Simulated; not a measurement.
Input for the program (plane-wave DFT, PAW):

```yaml
crystal:
  lattice:
    - [3.9607206263, 0.0763681708, -0.0682349606]
    - [0.0763681708, 4.0105890418, 0.055443292]
    - [-0.0682349606, 0.055443292, 3.9847766001]
  atoms:
    - { symbol: Cs, position: [0.0041038039, 0.0066703182, -0.0006337719] }
    - { symbol: H, position: [0.4958961961, 0.4933296818, 0.5006337719] }
basis:
  ecutwfc: 420
kpoints:
  mp_grid: { grid: [8, 8, 8] }
hamiltonian:
  xc: pbe
scf:
  occupations: { method: gaussian, width: 0.02 }
output:
  forces: true
  stress: true
  eigenvalues: true
  populations: true
```

Run as
```bash
dft run input.yaml --threads 1 --pin off --max-ram 1331MiB --backend cpu --events-out ev --progress --plain --runs-dir out
```

These are results of an electronic-structure code, DFT PBE, scalar-relativistic, plane waves, PAW, not measurements.

Part of what the program printed, abridged:

```
Pseudopotentials: kind: paw
Pseudopotential: Cs, paw, valence charge 9, recommended cutoff 420 eV (normal)
Pseudopotential: H, paw, valence charge 1, recommended cutoff 420 eV (normal)
Functional definition: PBE
Crystal: 2 atoms, lattice volume = 63.243 Å³
Basis set: ecut = 420 eV, 1261 PW (Γ), exchange–correlation on 54×54×54 points (8 copies of the dense FFT grid, shifted against one another)
Bands: 9, of which v1, the nominal top of the filled ones, is band 5 counted from 1 (4 counted from 0)
Symmetry: 1 space group operations
Space group: P1 (ITA 1), of the structure as read, at distance tolerance 4.0e-5 Å
k-points: 260 of 512 (time reversal used)
Initial density: superposition of atomic densities (neutral atoms: chi_scale 0, normalization atom), corrected by the library's trained network
Initial wavefunctions: pseudopotential atomic-orbital guess
Functional: x = pbe(κ = 0.804, μ = 0.21951497), c = pbe(β = 0.06672455)
SCF iter   1: F=—  HF=-5686.833955 eV  |F-HF|=—  |Δ(HF+E_count)|=         —  Δρ=4.81e-4  dr2=1.89e-4  ethr=1.77e-3  ⟨swp⟩=7.0  Hψ=20812  notcnv=0
SCF iter   2: F=—  HF=-5686.834539 eV  |F-HF|=—  |Δ(HF+E_count)|=   5.84e-4  Δρ=3.25e-4  dr2=8.11e-5  ethr=1.89e-6  ⟨swp⟩=2.0  Hψ=5951  notcnv=0
SCF iter   3: F=—  HF=-5686.834592 eV  |F-HF|=—  |Δ(HF+E_count)|=   5.37e-5  Δρ=1.56e-4  dr2=1.62e-5  ethr=8.11e-7  ⟨swp⟩=2.0  Hψ=3551  notcnv=0
SCF iter   4: F=—  HF=-5686.834618 eV  |F-HF|=—  |Δ(HF+E_count)|=   2.51e-5  Δρ=2.21e-5  dr2=3.58e-7  ethr=1.62e-7  ⟨swp⟩=2.0  Hψ=3562  notcnv=0
SCF iter   5: F=—  HF=-5686.834618 eV  |F-HF|=—  |Δ(HF+E_count)|=   2.51e-7  Δρ=1.26e-5  dr2=1.23e-7  ethr=3.58e-9  ⟨swp⟩=2.1  Hψ=3533  notcnv=0
SCF iter   6: F=-5686.834618 eV  HF=-5686.834618 eV  |F-HF|=4.87e-9  |Δ(HF+E_count)|=   3.86e-8  Δρ=3.58e-6  dr2=1.09e-8  ethr=1.00e-9  ⟨swp⟩=4.0  Hψ=7343  notcnv=0
SCF 1 converged in 6 iterations: F = -5686.834618 eV  dr2 = 1.09e-8
SCF converged after 6 iterations
Free energy (F): -5686.834618 eV
Harris-Foulkes:  -5686.834618 eV  (|F-HF|=4.87e-9)
Internal energy: -5686.834618 eV  (E = F + TS)
E sigma→0 (E₀):  -5686.834618 eV
Fermi energy:    4.713316 eV
--- Per-component energies (eV) ---
  E_band       = -61.615756
  E_kinetic    = 154.519132
  E_local      = -263.483353  (includes V_loc(G=0)·N_el)
  E_nonlocal   = 31.293486
  E_hartree    = 87.488917
  E_xc         = -183.061788
  E_vxc        = -137.739033  (∫ρ·V_xc dr)
  E_paw        = -5067.072880  (= ΣΔE_a)
  E_vpaw       = -21.181406  (= ΣTr[D̂ρ^β])
  E_aug_tail   = -0.001034  (compensation charges beyond the density's cutoff)
  E_ewald      = -446.517098
  E_smearing   =  0.000000  (= −TS)
--- Forces (eV/Å), atoms counted from 1 ---
  atom   1  Cs    -0.00075969    -0.00479133     0.00160685
  atom   2  H      0.00076430     0.00479664    -0.00160791
--- Stress (GPa, compression-positive) ---
       -0.678461      -0.068898       0.072406
       -0.068898      -1.106669      -0.069596
        0.072406      -0.069596      -0.892884
  P = ⅓ Tr σ = -0.8927 GPa (-8.927 kbar)
--- Band table (eV; the first three rows and the last of 260) ---
  k-point 0: bands = ["-18.4010", "-4.7090", "-4.6883", "-4.6682", "1.6633", "6.8772", "6.8856", "9.6802", "12.1432"]
  k-point 1: bands = ["-18.3868", "-4.8735", "-4.6933", "-4.6535", "1.8574", "6.9633", "7.1000", "9.3888", "11.1646"]
  k-point 2: bands = ["-18.3521", "-5.2801", "-4.6553", "-4.6166", "2.3304", "7.0258", "7.1800", "9.6782", "10.1554"]
  k-point 259: bands = ["-18.1166", "-5.4701", "-5.4239", "-5.3399", "3.5188", "6.2209", "6.2518", "6.5256", "13.3817"]
--- Löwdin populations: 2 sites ---
  site symbol q [e]
     0     Cs      8.3109
     1      H      1.5964
  spilling = 0.009262 (of n_electrons = 10.000000)
```

The run converged.

The PBE single point behind this (2 atoms in its input) took 40 s (wall time) on one thread (processor not recorded). The program was a development build.
